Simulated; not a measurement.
The cell is CsHgF3 (started from an entry of an open crystallographic database); cell and atoms were relaxed with r2SCAN. It is cubic, Pm-3m (No. 221); a = 4.585 Å in the conventional setting, 19.28 Å³ an atom. Cs is surrounded by 12 F at 3.24 Å; Hg is surrounded by 6 F at 2.29 Å; F is surrounded by 2 Hg at 2.29 Å and 4 Cs at 3.24 Å.

4 runs of a plane-wave code on this cell differ in the functional (and in the settings that go with it). Levels are in eV from each run's valence top; v1 is the last filled band, c1 the first empty one.

Run A, mean stress +0.4 GPa (compression positive):
```
point     v2     v1    c1     c2
    Γ  -2.50  -2.50  3.80   9.56
    X  -2.34  -1.93  6.39   9.37
    M  -2.50   0.00  7.53  10.96
    R   0.00   0.00  9.15   9.16
```

Run B, mean stress +3.0 GPa (compression positive):
```
point     v2     v1    c1    c2
    Γ  -2.09  -2.09  0.67  6.65
    X  -1.87  -1.87  3.24  6.36
    M  -2.00   0.00  4.24  7.94
    R   0.00   0.00  5.53  6.15
```

Run C, mean stress +0.8 GPa (compression positive):
```
point     v2     v1    c1     c2
    Γ  -2.43  -2.43  3.17   8.99
    X  -2.26  -1.94  5.76   8.78
    M  -2.42   0.00  6.88  10.37
    R   0.00   0.00  8.44   8.57
```

Run D, mean stress -3.8 GPa (compression positive):
```
point     v2     v1    c1    c2
    Γ  -2.10  -2.10  0.44  6.46
    X  -1.86  -1.86  3.08  6.09
    M  -2.00   0.00  4.08  7.76
    R   0.00   0.00  5.35  5.92
```

Q: Match the runs to LDA, PBE, DDH-PBE0, PBE0.

A: A is DDH-PBE0, B is PBE, C is PBE0, D is LDA. In order of the gap: LDA 0.44, PBE 0.67, PBE0 3.17, DDH-PBE0 3.80 eV.

Spin-unpolarised throughout; all numbers are computed.

Spin-orbit coupling is left out; in compounds of Pb, Bi, Tl or Hg it can lower a gap by up to about 1 eV, split its edges or invert the bands.

The stress of a hybrid is loosely converged in these runs.

The meshes of the hybrids are coarse, so their gaps aren't converged to the digits shown.

Cost: 5 of the runs behind this (inputs of 5 atoms) took 1.4 to 24 s of wall time each (median 5.6 s), on 2 threads (processor not recorded). For example: LDA single point, 1.4 s; PBE band structure, 2.3 s; PBE relaxation, 5.6 s; r2SCAN relaxation, 13 s. Launch command: `dft run input.yaml --threads 2 --pin off --max-ram 18432MiB --backend cpu --events-out ev --progress --plain --runs-dir out`. The times give a sense of scale, and aren't a controlled comparison. The program was a development build.
